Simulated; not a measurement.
Gd:

```xyz
1
Lattice="-2.0250 2.0250 2.0250 2.0250 -2.0250 2.0250 2.0250 2.0250 -2.0250" Properties=species:S:1:pos:R:3 pbc="T T T"
Gd    0.0000    0.0000    0.0000
```

This isn't the form of Gd at room conditions, which is hcp.

Base run:

```yaml
Program: an electronic-structure code
Functional: PBE
Potentials_or_basis: all-electron LAPW, scalar-relativistic
Cutoff: 163 eV (chosen from the basis error)
Basis_error_allowed: 0.001 eV/atom
k_mesh: 9 × 9 × 9
Occupations: gaussian, width 0.1 eV
Spin: collinear spin, ferromagnetic start
Starting_moments: "[7.0] μB"
```

Its results: pressure -0.1 GPa; net moment 7.59 μB per cell; site moments Gd +7.43 μB.

Question: After a change of settings the same cell gave: pressure 0.4 GPa; net moment 7.99 μB per cell; site moments Gd +7.73 μB. Which change was it?
A. functional from PBE to r2SCAN; occupations from gaussian, width 0.1 eV to fermi-dirac, width 0.05 eV
B. functional from PBE to PBEsol; occupations from gaussian, width 0.1 eV to fermi-dirac, width 0.05 eV
C. functional from PBE to LDA; occupations from gaussian, width 0.1 eV to fermi-dirac, width 0.05 eV
D. functional from PBE to RPBE

Answer: A.

Caveats: an open f shell can end in a state above the lowest.

Wall time of the runs: LDA band structure, 6.5 s; PBEsol band structure, 8.4 s; PBE single point, 8.6 s; RPBE single point, 8.7 s; r2SCAN band structure, 15 s. They ran on 2 threads of Intel Xeon Platinum 8175M (Skylake/Cascade Lake) or Intel Xeon Platinum 8488C (Sapphire Rapids). This isn't a like-for-like benchmark. The hosts were shared, so the times are rough. The program was a development build.
